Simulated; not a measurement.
## How far is PAW off for SrTl?

```
Sr Tl
1.0
     4.06285    0.00000    0.00000
     0.00000    4.06285    0.00000
     0.00000    0.00000    4.06285
Sr Tl
1 1
Direct
  0.00000 0.00000 0.00000
  0.52842 0.52842 0.52842
```

Atom numbers follow the list: Sr1, Tl2.

The cell is the one relaxed in the Materials Project (mp-2434), not relaxed further here; entries there can be hypothetical. The listed cell was then made from it by scaling, straining or moving an atom.

Spin–orbit coupling is left out, though it moves levels of the heavy atoms by tenths of an eV or more.

Levels of theory: DFT, PBEsol, PAW with the program's default frozen-core files, scalar-relativistic; DFT, PBEsol, all-electron PAW with datasets made for the crystal, scalar-relativistic; DFT, PBEsol, all-electron LAPW, scalar-relativistic.

For PAW: a Γ-centred 10×10×10 k mesh, Fermi–Dirac smearing of 0.05 eV, cutoff 420 eV, no spin polarisation; the PAW files were made with PBE, and the program remakes their frozen cores for this functional. The crystal-made all-electron datasets (AE datasets) take a cutoff of 240 eV at this cell. LAPW targets a basis error of 0.25 meV/atom. The runs share mesh, smearing and spin set-up. Plane-wave (PAW) pressures include the program's estimate of the Pulay term.

Stress and pressure are positive in compression.

The change that made this cell: atom 2 (Tl) moved by (0.1155, 0.1155, 0.1155) Å.

Spin–orbit coupling is left out, which moves gradients at and beside heavy atoms by some per cent and at worst by a factor of two.

In a metal, gradients converge slowly with the k mesh: the values move by tens of per cent from one mesh to another, at times in sign, so only the comparison on one mesh counts.

| quantity | PAW | AE datasets | LAPW |
| --- | --- | --- | --- |
| pressure (GPa) | -0.60 | -0.61 | -0.61 |
| stress yz (GPa) | 0.21 | 0.21 | 0.21 |
| stress xz (GPa) | 0.21 | 0.21 | 0.21 |
| stress xy (GPa) | 0.21 | 0.21 | 0.21 |
| force on Sr1, x (eV/Å) | 0.199 | 0.199 | 0.199 |
| force on Tl2, x (eV/Å) | -0.199 | -0.199 | -0.199 |
| field gradient Vzz at Tl2 (10²¹ V/m²) | 1.72 | 1.77 | – |

PAW's pressure differs from the LAPW value by about 0.01 GPa or less. Datasets made for the crystal and LAPW share parts of one code, so their agreement isn't an independent check.

Cost: 3 timed runs behind this (inputs of 2 atoms) needed 14 to 80 s of wall time each, on one thread of Arm Neoverse V1. Launch command: `dft run input.yaml --threads 1 --pin off --max-ram 2048MiB --backend cpu --events-out ev --progress --plain --runs-dir out`. The hosts were shared with other jobs. The program was a development build.
